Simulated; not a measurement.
**What a change of settings does to a run on Re**

The geometry is COD entry 1534939, unchecked; take it as a test cell. The listed cell was then made from it by scaling, straining or moving an atom.

First run: DFT, PBE, all-electron LAPW, scalar-relativistic.

Command: `dft run input.yaml --threads 1 --pin off --max-ram 2048MiB --backend cpu --events-out ev --progress --plain --runs-dir out` The run took 64 s on 1 thread of Arm Neoverse V1 (shared host), peak memory 0.62 GiB.

```yaml
crystal:
  lattice:
    - [0.029625, 1.9898125, 1.9898125]
    - [1.9898125, 0.029625, 1.9898125]
    - [1.9898125, 1.9898125, 0.029625]
  atoms:
    - { symbol: Re, position: [0.0, 0.0, 0.0] }
kpoints:
  mp_grid: { grid: [14, 14, 14] }
scf:
  occupations: { method: fermi_dirac, width: 0.05 }
hamiltonian:
  xc: pbe
  pseudopotentials: { kind: all_electron, lapw: { basis_error: 0.00025 } }
output:
  forces: true
  stress: true
  eigenvalues: true
```

Result: converged; pressure -8.73 GPa; 9 SCF iterations.

No spin–orbit coupling, which matters for the heavy atoms here.

The input is then changed:

```diff
@@ -7,9 +7,10 @@
     - { symbol: Re, position: [0.0, 0.0, 0.0] }
 kpoints:
-  mp_grid: { grid: [14, 14, 14] }
+  mp_grid: { grid: [11, 11, 11] }
 scf:
   occupations: { method: fermi_dirac, width: 0.05 }
+  mixing: { algorithm: broyden, beta: 0.5 }
 hamiltonian:
-  xc: pbe
+  xc: r2scan
   pseudopotentials: { kind: all_electron, lapw: { basis_error: 0.00025 } }
 output:
```

(1) What does the second run give?

Results:

(1) It converged; pressure -15.43 GPa; 11 SCF iterations.
